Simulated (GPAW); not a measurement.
**HfB2: relaxation of cell and atoms with PBEsol+D4**

The system is HfB2.

```
CELL_PARAMETERS angstrom
3.14000 0.00000 0.00000
-1.57000 2.71932 0.00000
0.00000 0.00000 3.48000
ATOMIC_POSITIONS crystal
Hf 0.00000 0.00000 0.00000
B 0.66667 0.33333 0.50000
B 0.33333 0.66667 0.50000
```

```json
{
 "Program": "GPAW 26.7.0",
 "Task": "relaxation of cell and atoms",
 "Functional": "PBEsol",
 "Dispersion": "D4",
 "Potentials or basis": "PAW data sets generated in the run's folder for this functional",
 "Cutoff": "800 eV",
 "Basis": "pw",
 "k mesh": "7 × 7 × 6",
 "Occupations": "fermi-dirac, width 0.05 eV",
 "Spin": "no spin polarisation",
 "Maxiter": "150",
 "Optimizer": "BFGS",
 "Fmax": "0.02 eV/Å",
 "Max steps": "60",
 "Convergence": "density=1e-05 forces=0.0001"
}
```

```
Relaxed volume                         : 9.65 Å³/atom
Relaxed cell                           : a = 3.121 Å, b = 3.121 Å, c = 3.431 Å, α = 90.00°, β = 90.00°, γ = 120.00°
Space group after relaxing (to 0.05 Å) : P6/mmm (No. 191)
Energy gained by relaxing              : 5.7 meV/atom
Ionic steps                            : 6
Pressure after relaxing                : -0.1 GPa
Band gap on the k mesh                 : none (metal or under the smearing width)
Dispersion energy per atom             : -0.184 eV
```

Step by step:
```
step  energy change (eV)  largest force (eV/Å)  pressure (GPa)  volume (Å³)
   1              0.0000                0.0000           -6.72        29.71
   2             -0.0066                0.0000           -5.27        29.54
   3             -0.0165                0.0000            0.29        28.91
   4             -0.0166                0.0000            0.15        28.93
   5             -0.0171                0.0000           -0.18        28.95
   6             -0.0171                0.0000           -0.07        28.94
```

Final structure:
```xyz
3
Lattice="3.1210 0.0000 0.0000 -1.5605 2.7029 0.0000 0.0000 0.0000 3.4306" Properties=species:S:1:pos:R:3 pbc="T T T"
Hf    0.0000    0.0000    0.0000
B     1.5605    0.9010    1.7153
B     0.0000    1.8019    1.7153
```

Levels at points of the mesh, in eV from the Fermi level:
```tsv
k point	band 5	band 6	band 7	band 8	band 9	band 10	band 11	band 12	band 13	band 14
(0.00, 0.00, 0.00)	-13.67	-2.88	-2.83	-2.83	-2.49	4.29	4.29	5.04	5.04	5.25
(0.00, 0.00, 0.50)	-11.11	-8.26	-1.02	-1.02	0.39	0.39	1.17	1.17	2.60	5.35
```

Run time: 2.4 min on 1 thread of Arm Neoverse V2, with other jobs on the host, peak memory 0.35 GiB.

Caveat: the real-space grid changes only in steps as the cell moves; pairwise dispersion overbinds metals, which lowers pressure and volume. Spin-orbit coupling is left out, which matters for the levels of Hf.
